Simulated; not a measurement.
Generalised stacking fault in HfO₂

Method: DFT PBE, scalar-relativistic, plane waves, PAW. Cutoff 420 eV, Γ-centred 6×6×2 k-points, Gaussian smearing of 0.05 eV. Spin–orbit coupling is left out, which matters for the heavy elements here. No spin polarisation. Energies are free energies at this smearing, counted from the undisturbed cell; pressure is positive in compression.

The undisturbed cell (relaxed at this level; this form isn't the usual structure):

```
CELL_PARAMETERS angstrom
-3.60430 0.00000 0.00000
0.00000 -3.60430 0.00000
0.00000 0.00000 10.52793
ATOMIC_POSITIONS crystal
Hf 0.50000 0.50000 0.20170
Hf 0.50000 0.50000 0.70170
Hf 0.00000 0.00000 0.45170
Hf 0.00000 0.00000 0.95170
O 0.00000 0.50000 0.29833
O 0.00000 0.50000 0.79833
O 0.50000 0.00000 0.35507
O 0.50000 0.00000 0.85507
O 0.50000 0.00000 0.10507
O 0.50000 0.00000 0.60507
O 0.00000 0.50000 0.04833
O 0.00000 0.50000 0.54833
```

The cut lies on the cell's a–b face, a (0 0 1) plane (indices in the standard cell, whose axes needn't be the Cartesian ones shown) of area 12.99 Å², between layers 1.02 Å apart. Vector c is tilted by f times 1·a + 0·b (length 3.604 Å) with the atoms' Cartesian places fixed: one unrelaxed fault a cell.

Over the sampled range (0.0000 to 0.5000), is the undisturbed cell the lowest point?

Yes, every other sampled point lies higher.

Does the gap on the k-mesh survive along the scan?

It is 4.67 eV at the start and stays between 1.63 and 4.67 eV.

The scan:

| f | γ (mJ/m²) |
| --- | --- |
| 0.0000 | 0 |
| 0.1000 | 73 |
| 0.2000 | 670 |
| 0.3000 | 2364 |
| 0.4000 | 4676 |
| 0.5000 | 5825 |

Cost: 6 runs of about 3.2 core-minutes in all, on Arm Neoverse V2 (shared hosts).